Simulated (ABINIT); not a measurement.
# PbSe (Clausthalite) (Fm-3m) in ABINIT: settings compared, part 2 of 2

ABINIT 10.8.3 (patched build).

### 5 Band structure, BP86

The input, run.abi:

```
# Datasets: ground state, then fixed potential
ndtset 2

# Pseudopotentials
pp_dirpath "./"
pseudos "Pb.GGA_PBE-JTH.xml, Se.GGA_PBE-JTH.xml"

# Structure
acell 3*1.0
rprim
     0.0000000000     5.7837902633     5.7837902633
     5.7837902633     0.0000000000     5.7837902633
     5.7837902633     5.7837902633     0.0000000000
ntypat 2
znucl 82 34
natom 2
typat 1 2
xcart
     0.0000000000     0.0000000000     0.0000000000
     5.7837902633     5.7837902633     5.7837902633

# Plane-wave basis
ecut 17.0
pawecutdg 34.0

# Exchange and correlation
ixc -106132

# Bands and occupations
occopt 3
tsmear 0.05 eV

# SCF cycle
nstep 100

# Output
iomode 3
prtwf 0
prteig 0
prtebands 0
enunit 1
prtden1 1
prtvha1 1
prtvclmb1 1
prtpot1 1

# Dataset 1
kptopt1 1
ngkpt1 8 8 8
nshiftk1 1
shiftk1 0.0 0.0 0.0
nband1 14
tolvrs1 1.0e-9

# Dataset 2: bands along G-X-W-K-G-L-U-W-L-K
iscf2 -2
getden2 1
nband2 18
nbdbuf2 2
tolwfr2 1.0e-12
kptopt2 -9
ndivsm2 5
prteig2 1
kptbounds2
     0.0000000000     0.0000000000     0.0000000000
     0.5000000000     0.0000000000     0.5000000000
     0.5000000000     0.2500000000     0.7500000000
     0.3750000000     0.3750000000     0.7500000000
     0.0000000000     0.0000000000     0.0000000000
     0.5000000000     0.5000000000     0.5000000000
     0.6250000000     0.2500000000     0.6250000000
     0.5000000000     0.2500000000     0.7500000000
     0.5000000000     0.5000000000     0.5000000000
     0.3750000000     0.3750000000     0.7500000000
```

Potentials or basis: JTH PAW PBE v2.0.

Run with:

```sh
> abinit run.abi > log 2>&1
```

run.abo:

```text
.Version 10.8.3 of ABINIT
 DATASET    1 : space group Fm -3 m (#225); Bravais cF (face-center cubic)
================================================================================
 Values of the parameters that define the memory need for DATASET  1.
     intxc =       0    ionmov =       0      iscf =      17    lmnmax =      18
     lnmax =       6     mgfft =      32  mpssoang =       3    mqgrid =    3001
     natom =       2  nloc_mem =       2    nspden =       1   nspinor =       1
    nsppol =       1      nsym =      48    n1xccc =       1    ntypat =       2
    occopt =       3   xclevel =       2
       mpw =        1314          nfft =       32768          nkpt =          29
 PAW method is used; the additional fine FFT grid is defined by:
   mgfftf=        45    nfftf =     91125
================================================================================
================================================================================

 DATASET    2 : space group Fm -3 m (#225); Bravais cF (face-center cubic)
[... 1317 lines left out ...]
   1.09121    1.40860    7.19461    7.77774    9.23128    9.71325   14.04823   14.17508
  16.22755   17.18614

== END DATASET(S) ==============================================================
================================================================================

 -outvars: echo values of variables after computation  --------
            acell      1.0000000000E+00  1.0000000000E+00  1.0000000000E+00 Bohr
           etotal1    -7.0905939708E+01
            fcart1    -0.0000000000E+00 -0.0000000000E+00 -0.0000000000E+00
                      -0.0000000000E+00 -0.0000000000E+00 -0.0000000000E+00
            rprim      0.0000000000E+00  5.7837902633E+00  5.7837902633E+00
                       5.7837902633E+00  0.0000000000E+00  5.7837902633E+00
                       5.7837902633E+00  5.7837902633E+00  0.0000000000E+00
           strten1    -5.7072594288E-05 -5.7072594288E-05 -5.7072594288E-05
                       0.0000000000E+00  0.0000000000E+00  0.0000000000E+00
           xangst      0.0000000000E+00  0.0000000000E+00  0.0000000000E+00
                       3.0606499979E+00  3.0606499979E+00  3.0606499979E+00
             xred      0.0000000000E+00  0.0000000000E+00  0.0000000000E+00
                       5.0000000000E-01  5.0000000000E-01  5.0000000000E-01
 Calculation completed.
```

What came out:

| Quantity | Value |
| --- | --- |
| Free energy | -1929.4489 eV |
| Band gap on the k mesh | 0.32 eV, direct |
| Valence electrons inside the program's atomic spheres | Pb 11.32; Se 3.92 |

Levels at the corners of the path, in eV from the valence-band top:
| point | band 6 | band 7 | band 8 | band 9 | band 10 | band 11 | band 12 | band 13 | band 14 | band 15 |
| --- | --- | --- | --- | --- | --- | --- | --- | --- | --- | --- |
| Γ | -13.59 | -6.38 | -1.86 | -1.86 | -1.86 | 4.68 | 4.68 | 4.68 | 6.64 | 6.64 |
| X | -12.16 | -7.46 | -4.94 | -3.21 | -3.21 | 3.83 | 5.57 | 5.57 | 6.04 | 11.48 |
| W | -12.13 | -8.08 | -4.19 | -4.19 | -0.78 | 1.87 | 4.99 | 4.99 | 7.79 | 7.79 |
| K | -12.17 | -8.10 | -4.53 | -2.70 | -2.38 | 3.41 | 3.99 | 5.44 | 5.93 | 10.26 |
| Γ | -13.59 | -6.38 | -1.86 | -1.86 | -1.86 | 4.68 | 4.68 | 4.68 | 6.64 | 6.64 |
| L | -12.53 | -8.84 | -1.43 | -1.43 | 0.00 | 0.32 | 1.68 | 1.68 | 8.70 | 10.27 |
| U | -12.17 | -8.10 | -4.53 | -2.70 | -2.38 | 3.41 | 3.99 | 5.44 | 5.93 | 10.26 |
| W | -12.13 | -8.08 | -4.19 | -4.19 | -0.78 | 1.87 | 4.99 | 4.99 | 7.79 | 7.79 |
| L | -12.53 | -8.84 | -1.43 | -1.43 | 0.00 | 0.32 | 1.68 | 1.68 | 8.70 | 10.27 |
| K | -12.17 | -8.10 | -4.53 | -2.70 | -2.38 | 3.41 | 3.99 | 5.44 | 5.93 | 10.26 |

Caveat: the cutoff is too short for stress, so the log's stress isn't used; the PAW data sets were made with another functional, which shifts forces and pressure a little; spin-orbit coupling is left out, which as a rule narrows the gap of such compounds by several tenths of an eV.

### 6 Band structure, LDA, spin-orbit coupling, no magnetisation

The input, run.abi:

```
# Datasets: ground state, then fixed potential
ndtset 2

# Pseudopotentials
pp_dirpath "./"
pseudos "Pb.LDA_PW-JTH_sp.xml, Se.LDA_PW-JTH.xml"

# Structure
acell 4.3284127397 4.3284127397 4.3284127397 Angstrom
rprim
     0.0000000000     0.7071067812     0.7071067812
     0.7071067812     0.0000000000     0.7071067812
     0.7071067812     0.7071067812     0.0000000000
ntypat 2
znucl 82 34
natom 2
typat 1 2
xred
     0.0000000000     0.0000000000     0.0000000000
     0.5000000000     0.5000000000     0.5000000000

# Plane-wave basis
ecut 15.0
pawecutdg 30.0

# Exchange and correlation
ixc 7

# Bands and occupations
occopt 3
tsmear 0.05 eV

# Spin
nspinor 2
nspden 1
pawspnorb 1

# SCF cycle
nstep 100

# Output
iomode 3
prtwf 0
prteig 0
prtebands 0
enunit 2
prtden1 1

# Dataset 1
kptopt1 4
ngkpt1 8 8 8
nshiftk1 1
shiftk1 0.0 0.0 0.0
nband1 18
tolvrs1 1.0e-9

# Dataset 2: bands along G-X-W-K-G-L-U-W-L-K
iscf2 -2
getden2 1
nband2 26
nbdbuf2 2
tolwfr2 1.0e-12
kptopt2 -9
ndivsm2 6
prteig2 1
prtvol2 -3
kptbounds2
     0.0000000000     0.0000000000     0.0000000000
     0.5000000000     0.0000000000     0.5000000000
     0.5000000000     0.2500000000     0.7500000000
     0.3750000000     0.3750000000     0.7500000000
     0.0000000000     0.0000000000     0.0000000000
     0.5000000000     0.5000000000     0.5000000000
     0.6250000000     0.2500000000     0.6250000000
     0.5000000000     0.2500000000     0.7500000000
     0.5000000000     0.5000000000     0.5000000000
     0.3750000000     0.3750000000     0.7500000000
```

Potentials or basis: JTH PAW LDA v2.0 sp.

Run with:

```sh
> abinit run.abi > log 2>&1
```

The run converged. Its results:

| Item | Value |
| --- | --- |
| Free energy | -367.3457 eV |
| Pressure | -2.4 GPa |
| Band gap on the k mesh | 0.22 eV, direct |
| Band gap along the path | 0.22 eV, direct |
| Valence electrons inside the program's atomic spheres | Pb 2.58; Se 3.89 |

Levels at the corners of the path, in eV from the valence-band top:
```tsv
point	band 7	band 8	band 9	band 10	band 11	band 12	band 13	band 14
Γ	-1.41	-1.41	-1.41	-1.41	3.31	3.31	5.59	5.59
X	-3.26	-3.26	-2.79	-2.79	3.82	3.82	4.79	4.79
W	-3.96	-3.96	-0.57	-0.57	1.84	1.84	5.08	5.08
K	-2.65	-2.65	-2.12	-2.12	3.20	3.20	4.30	4.30
Γ	-1.41	-1.41	-1.41	-1.41	3.31	3.31	5.59	5.59
L	-1.14	-1.14	0.00	0.00	0.22	0.22	1.54	1.54
U	-2.65	-2.65	-2.12	-2.12	3.20	3.20	4.30	4.30
W	-3.96	-3.96	-0.57	-0.57	1.84	1.84	5.08	5.08
L	-1.14	-1.14	0.00	0.00	0.22	0.22	1.54	1.54
K	-2.65	-2.65	-2.12	-2.12	3.20	3.20	4.30	4.30
```

Caveat: this set keeps more shells in the core, which shifts pressures and gaps.

### 7 The runs side by side

| task | level | potentials or basis | spin | cutoff (eV) | fine-grid cutoff | gap on the mesh (eV) | V0 of scaled cells (Å³/atom) | B0 (GPa) |
| --- | --- | --- | --- | --- | --- | --- | --- | --- |
| equation of state | SOGGA | JTH PAW PBE v2.0 sp | off | 408 | 816.342 eV | - | 28.05 | 56 |
| equation of state | rPW86PBE | JTH PAW PBE v2.0 sp | off | 408 | 816.342 eV | - | - | - |
| equation of state | PBEsol | JTH PAW PBE v2.0 sp | off | 408 | 816.342 eV | - | 28.48 | 55 |
| band structure | BP86 | JTH PAW PBE v2.0 | off | 463 | 925.187 eV | 0.32 | - | - |
| band structure | LDA | JTH PAW LDA v2.0 sp | SOC, no magnetisation | 408 | 816.342 eV | 0.22 | - | - |

Alike in all rows: cell as given; k mesh 8 × 8 × 8; smearing fermi-dirac 0.05 eV.

Caveats: the PAW data sets were made with another functional, which shifts forces and pressure a little (some runs); this set keeps more shells in the core, which shifts pressures and gaps (some runs); pressures at fixed basis lie under the slope of the energies (some runs); the minimum lies near or beyond the end of the volumes run (some runs); spin-orbit coupling is left out, which as a rule narrows the gap of such compounds by several tenths of an eV (some runs).

Absolute energies hang on the potentials; compare differences alone.

### 8 Against experiment

Step 2. The cell as given is a measured one (28.67 Å³/atom); SOGGA puts the equilibrium volume -2.2 % from it, thermal expansion not counted.

Step 4. The cell as given is a measured one (28.67 Å³/atom); PBEsol puts the equilibrium volume -0.7 % from it, thermal expansion not counted.

Step 5. Against the measured gap of PbSe, 0.28 eV (direct; 300 K; a printed reference work, monograph), the calculated 0.32 eV is off by +0.04 eV. 2 values of this kind are on record (0.15 to 0.28 eV); this one was drawn at random. Spin-orbit coupling on Pb, Se is left out. The value is that of BP86 on a finite k mesh, which can miss the band edges, without temperature or zero-point motion.

Step 6. Measured gap of PbSe: 0.15 eV (direct; 4.2 K; a printed reference work, monograph). This calculation gives 0.22 eV (+0.07 eV). 2 values of this kind are on record (0.15 to 0.28 eV); this one was drawn at random. The value is that of LDA, without temperature or zero-point motion.
